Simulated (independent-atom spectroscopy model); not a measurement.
Photoelectron survey of RbAlO₂

Material: RbAlO₂, density 3.877 g/cm³ (from a cell in the Crystallography Open Database). Simulated survey. Each area is atoms × Dirac-Hartree-Slater cross section × dipole angular factor (unpolarised light) × TPP-2M mean free path, with flat transmission and tabulated elemental binding energies, so there are no chemical shifts. The TPP-2M gap parameter is set to 0, which shortens the paths if the solid is an insulator. Listed are full shells bound by more than 14 eV, with kinetic energy above 150 eV and area above 1 % of the strongest (a doublet is listed only if both partners pass the cuts on binding and kinetic energy, and then whole if its stronger partner passes 1 %); Auger lines and the 2s levels of N, O and F are left out, and shallow levels are bands in real solids.

Conditions: photon energy 1486.7 eV, 54.7° between source and analyser.

Peaks as binding energy (eV) (assignment, relative intensity): 15.3 (Rb 4p3/2, 9.8), 16.3 (Rb 4p1/2, 5.1), 30.5 (Rb 4s, 6.0), 72.6 (Al 2p, 12.4), 112.0 (Rb 3d5/2, 56.5), 113.0 (Rb 3d3/2, 38.9), 117.8 (Al 2s, 17.1), 239.1 (Rb 3p3/2, 84.9), 248.7 (Rb 3p1/2, 43.7), 326.7 (Rb 3s, 35.8), 532.0 (O 1s, 100.0).

Q: How do the shares of the listed intensity compare with the atomic fractions?

A: Rb: 68.4 % of the intensity, 25.0 % of the atoms; O: 24.4 % of the intensity, 50.0 % of the atoms; Al: 7.2 % of the intensity, 25.0 % of the atoms. Subshell cross sections and mean free paths differ from peak to peak.
